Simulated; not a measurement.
MnPt:

```
Pt Mn
1.0
     2.83000    0.00000    0.00000
     0.00000    2.83000    0.00000
     0.00000    0.00000    3.66000
Pt Mn
1 1
Direct
  0.50000 0.50000 0.50000
  0.00000 0.00000 0.00000
```

Alike in all runs: program unnamed; functional PBE; potentials or basis built-in PAW; cutoff 420 eV (not typed: the program's choice for these potentials); k mesh 8 × 8 × 6; occupations fermi-dirac, width 0.05 eV.

Question: Only the start or the spin constraint differs. Which run ends lowest in energy?
A. collinear spin, ferromagnetic start of up to 2 μB; fixed moment 2
B. collinear spin, program default start; fixed moment 0
C. collinear spin, ferromagnetic start of up to 3 μB; fixed moment 3
D. collinear spin, ferromagnetic start of up to 5 μB; fixed moment 5
E. collinear spin, ferromagnetic start of up to 4 μB; fixed moment 4
F. collinear spin, ferromagnetic start of up to 1 μB; fixed moment 1

Answer: E.

```tsv
start	free energy over the lowest (meV/atom)	net moment (μB)	site or absolute moments (μB)	gap
collinear spin, ferromagnetic start of up to 3 μB; fixed moment 3	119.1	3.00	Pt +0.09; Mn +2.90	-
collinear spin, ferromagnetic start of up to 4 μB; fixed moment 4	0.0	4.00	Pt +0.32; Mn +3.61	-
collinear spin, ferromagnetic start of up to 2 μB; fixed moment 2	247.5	2.00	Pt +0.03; Mn +1.99	-
collinear spin, program default start; fixed moment 0	457.9	0.00	-	-
collinear spin, ferromagnetic start of up to 8 μB; fixed moment 8	4219.7	8.00	Pt +2.01; Mn +4.85	-
collinear spin, ferromagnetic start of up to 6 μB; fixed moment 6	919.2	6.00	Pt +1.03; Mn +4.39	-
collinear spin, ferromagnetic start of up to 5 μB; fixed moment 5	162.5	5.00	Pt +0.59; Mn +4.13	-
collinear spin, ferromagnetic start of up to 1 μB; fixed moment 1	359.8	1.00	Pt -0.13; Mn +1.15	-
```

All polarised runs hold their moment fixed, so the table maps the energy against it. A still lower state may exist.

Caveats: the total moment is fixed, so each spin has its own Fermi level.

Timing: 8 timed runs behind this (PBE single point; inputs of 2 atoms) took 1.7 to 5.2 s of wall time each (median 3.2 s), on 2 threads of Arm Neoverse V1. Launch command: `dft run input.yaml --threads 2 --pin off --max-ram 5632MiB --backend cpu --events-out ev --progress --plain --runs-dir out`. The hosts were shared with other jobs. The program was a development build.
